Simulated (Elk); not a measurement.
Sb: equation of state with LDA

The system is Sb.

```
Sb
1.0
     2.15420    1.24373    3.75800
    -2.15420    1.24373    3.75800
     0.00000   -2.48746    3.75800
Sb
2
Direct
  0.76651 0.76651 0.76651
  0.23349 0.23349 0.23349
```

| Quantity | Value |
| --- | --- |
| Program | Elk 11.2.3 (patched build) |
| Task | equation of state |
| Functional | LDA |
| Potentials or basis | APW+lo converged |
| rgkmax | 10 |
| k mesh | 8 × 8 × 8 |
| Occupations | fermi-dirac, width 0.05 eV |
| Spin | no spin polarisation |

```json
{
 "Equilibrium volume": "29.61 Å³/atom",
 "Bulk modulus at fixed shape and positions": "60 GPa",
 "Pressure derivative of the bulk modulus": "4.5"
}
```

Energy against volume, from the lowest point:
```
volume (Å³/atom)  energy (meV/atom)
          28.393              10.16
          28.998               2.47
          29.602               0.00
          30.206               2.20
          30.810               8.53
          31.414              18.58
          32.018              31.98
```

All runs of the series together: 12 min on 2 threads of Arm Neoverse V2 (shared host).

Caveat: the cell was scaled at fixed shape and fractional positions, which overstates the stiffness of a crystal with free parameters, most of all of layers and chains. Spin-orbit coupling is left out, which matters for the levels of Sb.
